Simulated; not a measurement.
Convergence of EuS

```xyz
2
Lattice="0.0000 2.9785 2.9785 2.9785 0.0000 2.9785 2.9785 2.9785 0.0000" Properties=species:S:1:pos:R:3 pbc="T T T"
Eu    0.0000    0.0000    0.0000
S     2.9785    2.9785    2.9785
```

Atom numbers follow the list: Eu1, S2.

The cell is COD entry 1010394, as deposited and not checked against the literature; nothing was relaxed. It is an old determination, and later ones may differ.

Where the f shell is localised, expect the real compound to differ from this run without U.

Other magnetic orders may lie lower; this is the state that the run reached.

No spin–orbit coupling, which matters for the heavy atoms here.

Level of theory: DFT, PBE, PAW with the program's default frozen-core files, scalar-relativistic.

Settings: a Γ-centred 10×10×10 k mesh, Fermi–Dirac smearing of 0.05 eV, cutoff 420 eV, spin-polarised from start moments Eu1 7 μB. One setting is then changed at a time.

| k mesh | free energy less the base's (meV/atom) | P (GPa) | moment (μB) |
| --- | --- | --- | --- |
| 10×10×10 (base) | 0.0 | -2.49 | 6.985 |
| 3×3×3 | 22.1 | -2.85 | 7.000 |
| 5×5×5 | -1.1 | -2.56 | 6.956 |
| 8×8×8 | 0.0 | -2.49 | 6.983 |
| 14×14×14 | 0.0 | -2.49 | 6.984 |

Run times: 5 timed runs behind this (inputs of 2 atoms) needed 4.2 to 24 s of wall time each (median 7.8 s), on one thread (processor not recorded). Launch command: `dft run input.yaml --threads 1 --pin off --max-ram 3072MiB --backend cpu --events-out ev --progress --plain --runs-dir out`. The program was a development build.
